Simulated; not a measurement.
P interstitial in P

The calculation used an electronic-structure code, DFT PBE+D3(BJ), scalar-relativistic, plane waves, PAW. Run with 420 eV cutoff, 5×5×5 k-mesh, Gaussian smearing of 0.10 eV, no spin polarisation.

Host crystal, relaxed:

```
P
1.0
     1.66126   -5.09576    0.00000
     1.66126    5.09576    0.00000
     0.00000    0.00000    4.16686
P
4
Direct
  0.10638 0.89362 0.92810
  0.60638 0.39362 0.57190
  0.89362 0.10638 0.07190
  0.39362 0.60638 0.42810
```

Supercell of 8 atoms, rows in host cell vectors: 1 1 -1; 1 1 1; 0 -1 0. Atoms relax at the host's cell, keeping the symmetry that the supercell leaves at the site. The cell is small, so energies carry finite-size errors of tenths of an eV. The host is a metal. Atoms are taken from and returned to the elements' standard states.

A cell with an odd number of electrons and no spin polarisation is a metal by construction and may be lower with spin.

Defect: P interstitial set at (0.000, 0.000, 0.500) of the host cell. In charge 0 some atom moved by up to 1.1 Å, so the relaxed defect can differ in kind from the start. Before relaxation its nearest neighbours are 4 P at 2.01 Å, 2 P at 2.09 Å.

| charge | E_f at the valence band top (eV) | moment (μB) | largest move (Å) | atoms near the site |
| --- | --- | --- | --- | --- |
| 0 | 1.95 | 0.00 | 1.09 | 2 P at 2.28 Å, 2 P at 2.50 Å, 2 P at 2.94 Å |

Wall time of the runs, where recorded: PBE+D3(BJ) single point (8 atoms), 3.2 s on 4 threads of Arm Neoverse V2; PBE+D3(BJ) relaxation (9 atoms), 64 s on 4 threads of Intel Xeon 6975P-C (Granite Rapids). The times give a sense of scale, and aren't a controlled comparison. The machines were shared, and the program was a development build.
